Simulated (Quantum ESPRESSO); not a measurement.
# Pb (C2/m) in Quantum ESPRESSO: notebook

Runs on Pb. Level: LDA. Tasks: single point, equation of state.

Everything below comes from runs of Quantum ESPRESSO 7.5. Logs are shortened: lines on timing, memory, paths and dates and some standing lists are left out, and cuts for length are marked.

## Step 1: The structure

The structure is monoclinic, space group C2/m (No. 12). Conventional cell: a = 6.077 Å, b = 3.501 Å, c = 6.452 Å, α = 90.00°, β = 109.14°, γ = 90.00°. Around Pb (site symmetry m) lie 10 Pb at 3.34 to 3.51 Å.

This isn't the form of Pb at room conditions, which is fcc.

## Step 2: Single point, LDA, 30.47 Å³/atom

File pw.in:

```
&CONTROL
  calculation = 'scf'
  prefix = 'pwscf'
  outdir = './tmp'
  pseudo_dir = './pseudo'
  tprnfor = .true.
  tstress = .true.
  disk_io = 'nowf'
/
&SYSTEM
  ibrav = 0
  nat = 2
  ntyp = 1
  ecutwfc = 45
  ecutrho = 360
  nbnd = 21
  occupations = 'smearing'
  smearing = 'fd'
  degauss = 0.00367493
/
&ELECTRONS
  conv_thr = 4d-10
  electron_maxstep = 120
  mixing_beta = 0.5
/
ATOMIC_SPECIES
Pb   207.2000 pb_lda_v1.uspp.F.UPF
CELL_PARAMETERS angstrom
   2.9765770244   -1.7145891186    0.0000000000
   2.9765770244    1.7145891186    0.0000000000
  -2.0722778132    0.0000000000    5.9707976096
ATOMIC_POSITIONS crystal
Pb     0.9085084100    0.9085084100    0.7262922000
Pb     0.0914915900    0.0914915900    0.2737078000
K_POINTS automatic
9 9 5 0 0 0
```

Potentials or basis: GBRV 1.5 LDA.

The run is started by

```
OMP_NUM_THREADS=1 mpirun -n 2 pw.x -nk 2 -in pw.in > pw.out
```

pw.out:

```text
This program is part of the open-source Quantum ESPRESSO suite
     for quantum simulation of materials; please cite
         "P. Giannozzi et al., J. Phys.:Condens. Matter 21 395502 (2009);
         "P. Giannozzi et al., J. Phys.:Condens. Matter 29 465901 (2017);
         "P. Giannozzi et al., J. Chem. Phys. 152 154105 (2020);
     in publications or presentations arising from this work. More details at

     Message from routine setup:
     using ibrav=0 with symmetry is DISCOURAGED, use correct ibrav instead

     K-points division:     npool     =       2
     Subspace diagonalization in iterative solution of the eigenvalue problem:
     a serial algorithm will be used

     G-vector sticks info
     --------------------
     sticks:   dense  smooth     PW     G-vecs:    dense   smooth      PW
     Sum        1039     513    163                47465    16733    3055

     Using Slab Decomposition

     bravais-lattice index     =            0
     lattice parameter (alat)  =       6.4914  a.u.
     unit-cell volume          =     411.2786 (a.u.)^3
     number of atoms/cell      =            2
     number of atomic types    =            1
     number of electrons       =        28.00
     number of Kohn-Sham states=           21
     kinetic-energy cutoff     =      45.0000  Ry
     charge density cutoff     =     360.0000  Ry
     scf convergence threshold =      4.0E-10
     mixing beta               =       0.5000
     number of iterations used =            8  plain     mixing
     Exchange-correlation= SLA  PZ   NOGX NOGC
                           (   1   1   0   0   0   0   0)

     celldm(1)=   6.491375  celldm(2)=   0.000000  celldm(3)=   0.000000
     celldm(4)=   0.000000  celldm(5)=   0.000000  celldm(6)=   0.000000

     crystal axes: (cart. coord. in units of alat)
               a(1) = (   0.866521  -0.499140   0.000000 )
               a(2) = (   0.866521   0.499140   0.000000 )
               a(3) = (  -0.603268   0.000000   1.738179 )

     reciprocal axes: (cart. coord. in units 2 pi/alat)
               b(1) = (  0.577020 -1.001723  0.200266 )
               b(2) = (  0.577020  1.001723  0.200266 )
               b(3) = ( -0.000000  0.000000  0.575315 )

     PseudoPot. # 1 for Pb read from file:
     pb_lda_v1.uspp.F.UPF
     Pseudo is Ultrasoft + core correction, Zval = 14.0
     Generated by new atomic code, or converted to UPF format
     Using radial grid of  899 points,  6 beta functions with:
                l(1) =   0
                l(2) =   0
                l(3) =   1
                l(4) =   1
                l(5) =   2
                l(6) =   2
     Q(r) pseudized with  6 coefficients,  rinner =    1.000   1.000   1.000
                                                       1.000   1.000

     atomic species   valence    mass     pseudopotential
     Pb               14.00   207.20000     Pb( 1.00)

      4 Sym. Ops., with inversion, found

   Cartesian axes

     site n.     atom                  positions (alat units)
         1        Pb     tau(   1) = (   1.1363353   0.0000000   1.2624260  )
         2        Pb     tau(   2) = (  -0.0065603   0.0000000   0.4757532  )

     number of k points=   115  Fermi-Dirac smearing, width (Ry)=  0.0037

     Number of k-points >= 100: set verbosity='high' to print them.

     Dense  grid:    47465 G-vectors     FFT dimensions: (  40,  40,  75)

     Smooth grid:    16733 G-vectors     FFT dimensions: (  27,  27,  54)

     Check: negative core charge=   -0.000002

     Initial potential from superposition of free atoms

     starting charge      27.9964, renormalised to      28.0000

     negative rho (up, down):  3.257E-02 0.000E+00
     Starting wfcs are   18 randomized atomic wfcs +    3 random wfcs

     Self-consistent Calculation

     iteration #  1     ecut=    45.00 Ry     beta= 0.50
     Davidson diagonalization with overlap
     ethr =  1.00E-02,  avg # of iterations =  4.9

     Threshold (ethr) on eigenvalues was too large:
     Diagonalizing with lowered threshold

     Davidson diagonalization with overlap
     c_bands:  3 eigenvalues not converged
     c_bands:  1 eigenvalues not converged
     c_bands:  1 eigenvalues not converged
     ethr =  2.58E-05,  avg # of iterations =  6.1

     negative rho (up, down):  3.280E-02 0.000E+00

     total energy              =    -328.04976239 Ry
     estimated scf accuracy    <       0.00735513 Ry

     iteration #  2     ecut=    45.00 Ry     beta= 0.50
     Davidson diagonalization with overlap
     c_bands:  1 eigenvalues not converged
     ethr =  2.63E-05,  avg # of iterations =  2.2

     negative rho (up, down):  3.307E-02 0.000E+00

     total energy              =    -328.05084219 Ry
     estimated scf accuracy    <       0.00115640 Ry

     iteration #  3     ecut=    45.00 Ry     beta= 0.50
     Davidson diagonalization with overlap
     c_bands:  3 eigenvalues not converged
     c_bands:  2 eigenvalues not converged
     c_bands:  2 eigenvalues not converged
     ethr =  4.13E-06,  avg # of iterations =  3.9

     negative rho (up, down):  3.331E-02 0.000E+00

     total energy              =    -328.05108422 Ry
     estimated scf accuracy    <       0.00028145 Ry

     iteration #  4     ecut=    45.00 Ry     beta= 0.50
     Davidson diagonalization with overlap
     c_bands:  2 eigenvalues not converged
     c_bands:  3 eigenvalues not converged
     c_bands:  1 eigenvalues not converged
     c_bands:  2 eigenvalues not converged
     c_bands:  2 eigenvalues not converged
     c_bands:  2 eigenvalues not converged
     c_bands:  1 eigenvalues not converged
     c_bands:  1 eigenvalues not converged
     c_bands:  2 eigenvalues not converged
     c_bands:  3 eigenvalues not converged
     c_bands:  2 eigenvalues not converged
     c_bands:  3 eigenvalues not converged
     ethr =  1.01E-06,  avg # of iterations =  9.2

     negative rho (up, down):  3.358E-02 0.000E+00

     total energy              =    -328.05115798 Ry
     estimated scf accuracy    <       0.00001604 Ry

     iteration #  5     ecut=    45.00 Ry     beta= 0.50
     Davidson diagonalization with overlap
     c_bands:  3 eigenvalues not converged
     c_bands:  1 eigenvalues not converged
     c_bands:  1 eigenvalues not converged
     c_bands:  2 eigenvalues not converged
     ethr =  5.73E-08,  avg # of iterations =  9.8

     negative rho (up, down):  3.371E-02 0.000E+00

     total energy              =    -328.05117165 Ry
     estimated scf accuracy    <       0.00000060 Ry

     iteration #  6     ecut=    45.00 Ry     beta= 0.50
     Davidson diagonalization with overlap
     c_bands:  2 eigenvalues not converged
     c_bands:  1 eigenvalues not converged
     c_bands:  2 eigenvalues not converged
     ethr =  2.14E-09,  avg # of iterations =  6.0

     negative rho (up, down):  3.372E-02 0.000E+00

     total energy              =    -328.05117193 Ry
     estimated scf accuracy    <       0.00000002 Ry

     iteration #  7     ecut=    45.00 Ry     beta= 0.50
     Davidson diagonalization with overlap
     ethr =  5.66E-11,  avg # of iterations =  4.6

     negative rho (up, down):  3.372E-02 0.000E+00

     total energy              =    -328.05117194 Ry
     estimated scf accuracy    <          8.0E-10 Ry

     iteration #  8     ecut=    45.00 Ry     beta= 0.50
     Davidson diagonalization with overlap
     c_bands:  2 eigenvalues not converged
     ethr =  2.86E-12,  avg # of iterations =  3.8

     negative rho (up, down):  3.372E-02 0.000E+00

     End of self-consistent calculation

     Number of k-points >= 100: set verbosity='high' to print the bands.

     the Fermi energy is    10.7579 ev

!    total energy              =    -328.05117194 Ry
     estimated scf accuracy    <          5.4E-11 Ry
     smearing contrib. (-TS)   =      -0.00056339 Ry
     internal energy E=F+TS    =    -328.05060855 Ry

     The total energy is F=E-TS. E is the sum of the following terms:
     one-electron contribution =     -66.90827917 Ry
     hartree contribution      =      54.67952255 Ry
     xc contribution           =    -126.25828311 Ry
     ewald contribution        =    -189.56356882 Ry

     convergence has been achieved in   8 iterations

     negative rho (up, down):  3.372E-02 0.000E+00

     Forces acting on atoms (cartesian axes, Ry/au):

     atom    1 type  1   force =     0.00111751   -0.00000000   -0.00259388
     atom    2 type  1   force =    -0.00111751    0.00000000    0.00259388

     Total force =     0.003994     Total SCF correction =     0.000007

     Computing stress (Cartesian axis) and pressure

     negative rho (up, down):  3.372E-02 0.000E+00
          total   stress  (Ry/bohr**3)                   (kbar)     P=       -9.36
  -0.00006493   0.00000000   0.00000174           -9.55        0.00        0.26
   0.00000000  -0.00005919   0.00000000            0.00       -8.71        0.00
   0.00000174  -0.00000000  -0.00006678            0.26       -0.00       -9.82

=------------------------------------------------------------------------------=
   JOB DONE.
=------------------------------------------------------------------------------=
```

Run time: 54 s. Hardware: 2 MPI ranks of Arm Neoverse V1, shared host; peak memory 0.34 GiB.

What came out:

```
Free energy            : -4463.3636 eV
Pressure               : -0.9 GPa
Largest force          : 0.073 eV/Å
Band gap on the k mesh : none (metal or under the smearing width)
```

## Step 3: Single point, LDA, 31.12 Å³/atom

pw.in, as its differences from that of step 2:

```diff
@@ -28,5 +28,5 @@
 CELL_PARAMETERS angstrom
-   2.9765770244   -1.7145891186    0.0000000000
-   2.9765770244    1.7145891186    0.0000000000
-  -2.0722778132    0.0000000000    5.9707976096
+   2.9975395250   -1.7266640877    0.0000000000
+   2.9975395250    1.7266640877    0.0000000000
+  -2.0868717998    0.0000000000    6.0128468655
 ATOMIC_POSITIONS crystal
```

Potentials or basis: GBRV 1.5 LDA.

The run is started by

```
OMP_NUM_THREADS=1 mpirun -n 2 pw.x -nk 2 -in pw.in > pw.out
```

It took 55 s on 2 MPI ranks of Arm Neoverse V1, shared host; peak memory 0.34 GiB.

It converged, with:

| Quantity | Value |
| --- | --- |
| Free energy | -4463.3531 eV |
| Pressure | -1.9 GPa |
| Largest force | 0.111 eV/Å |
| Band gap on the k mesh | none (metal or under the smearing width) |

## Step 4: Single point, LDA, 31.77 Å³/atom

pw.in, as its differences from that of step 3:

```diff
@@ -28,5 +28,5 @@
 CELL_PARAMETERS angstrom
-   2.9975395250   -1.7266640877    0.0000000000
-   2.9975395250    1.7266640877    0.0000000000
-  -2.0868717998    0.0000000000    6.0128468655
+   3.0182128647   -1.7385724922    0.0000000000
+   3.0182128647    1.7385724922    0.0000000000
+  -2.1012644739    0.0000000000    6.0543160853
 ATOMIC_POSITIONS crystal
```

The run is started by

```
OMP_NUM_THREADS=1 mpirun -n 2 pw.x -nk 2 -in pw.in > pw.out
```

Wall time 54 s (2 MPI ranks of Arm Neoverse V1, shared host); peak memory 0.34 GiB.

Results (log left out):

* Free energy: -4463.3355 eV
* Pressure: -2.7 GPa
* Largest force: 0.147 eV/Å
* Band gap on the k mesh: none (metal or under the smearing width)

## Step 5: Single point, LDA, 32.42 Å³/atom

pw.in, as its differences from that of step 4:

```diff
@@ -28,5 +28,5 @@
 CELL_PARAMETERS angstrom
-   3.0182128647   -1.7385724922    0.0000000000
-   3.0182128647    1.7385724922    0.0000000000
-  -2.1012644739    0.0000000000    6.0543160853
+   3.0386068135   -1.7503199600    0.0000000000
+   3.0386068135    1.7503199600    0.0000000000
+  -2.1154626375    0.0000000000    6.0952248674
 ATOMIC_POSITIONS crystal
```

The run is started by

```
OMP_NUM_THREADS=1 mpirun -n 2 pw.x -nk 2 -in pw.in > pw.out
```

It took 56 s on 2 MPI ranks of Arm Neoverse V1, shared host; peak memory 0.36 GiB.

It converged, with:

```
Free energy            : -4463.3117 eV
Pressure               : -3.4 GPa
Largest force          : 0.180 eV/Å
Band gap on the k mesh : none (metal or under the smearing width)
```

## Step 6: Single point, LDA, 33.07 Å³/atom

pw.in, as its differences from that of step 5:

```diff
@@ -28,5 +28,5 @@
 CELL_PARAMETERS angstrom
-   3.0386068135   -1.7503199600    0.0000000000
-   3.0386068135    1.7503199600    0.0000000000
-  -2.1154626375    0.0000000000    6.0952248674
+   3.0587306239   -1.7619118207    0.0000000000
+   3.0587306239    1.7619118207    0.0000000000
+  -2.1294727321    0.0000000000    6.1355917714
 ATOMIC_POSITIONS crystal
```

Potentials or basis: GBRV 1.5 LDA.

The run is started by

```
OMP_NUM_THREADS=1 mpirun -n 2 pw.x -nk 2 -in pw.in > pw.out
```

Run time: 62 s. Hardware: 2 MPI ranks of Arm Neoverse V1, shared host; peak memory 0.36 GiB.

It converged, with:

```
Free energy            : -4463.2825 eV
Pressure               : -4.0 GPa
Largest force          : 0.212 eV/Å
Band gap on the k mesh : none (metal or under the smearing width)
```

## Step 7: Single point, LDA, 33.71 Å³/atom

pw.in, as its differences from that of step 6:

```diff
@@ -28,5 +28,5 @@
 CELL_PARAMETERS angstrom
-   3.0587306239   -1.7619118207    0.0000000000
-   3.0587306239    1.7619118207    0.0000000000
-  -2.1294727321    0.0000000000    6.1355917714
+   3.0785930676   -1.7733531272    0.0000000000
+   3.0785930676    1.7733531272    0.0000000000
+  -2.1433008646    0.0000000000    6.1754343928
 ATOMIC_POSITIONS crystal
```

The run is started by

```
OMP_NUM_THREADS=1 mpirun -n 2 pw.x -nk 2 -in pw.in > pw.out
```

Run time: 58 s. Hardware: 2 MPI ranks of Arm Neoverse V1, shared host; peak memory 0.36 GiB.

Results (log left out):

| Item | Value |
| --- | --- |
| Free energy | -4463.2484 eV |
| Pressure | -4.6 GPa |
| Largest force | 0.239 eV/Å |
| Band gap on the k mesh | none (metal or under the smearing width) |

## Step 8: Single point, LDA, 34.36 Å³/atom

pw.in, as its differences from that of step 7:

```diff
@@ -28,5 +28,5 @@
 CELL_PARAMETERS angstrom
-   3.0785930676   -1.7733531272    0.0000000000
-   3.0785930676    1.7733531272    0.0000000000
-  -2.1433008646    0.0000000000    6.1754343928
+   3.0982024693   -1.7846486746    0.0000000000
+   3.0982024693    1.7846486746    0.0000000000
+  -2.1569528306    0.0000000000    6.2147694303
 ATOMIC_POSITIONS crystal
```

The run is started by

```
OMP_NUM_THREADS=1 mpirun -n 2 pw.x -nk 2 -in pw.in > pw.out
```

Run time: 64 s. Hardware: 2 MPI ranks of Arm Neoverse V1, shared host; peak memory 0.38 GiB.

It converged, with:

- Free energy: -4463.2101 eV
- Pressure: -5.1 GPa
- Largest force: 0.266 eV/Å
- Band gap on the k mesh: none (metal or under the smearing width)

## Step 9: Equation of state, LDA

Potentials or basis: GBRV 1.5 LDA.

No new run: the results of the series are fitted here.

What came out:

* Equilibrium volume: 29.96 Å³/atom (rough: see the caveat)
* Bulk modulus at fixed shape and positions: 51 GPa (rough)

Energy against volume, from the lowest point:
```
volume (Å³/atom)  energy (meV/atom)
          30.473               0.00
          31.121               5.25
          31.769              14.03
          32.418              25.93
          33.066              40.56
          33.714              57.61
          34.363              76.76
```

Caveat: the minimum lies near or beyond the end of the volumes run; the cell was scaled at fixed shape and fractional positions, which overstates the stiffness of a crystal with free parameters, most of all of layers and chains. Spin-orbit coupling is left out, which matters for the levels of Pb.
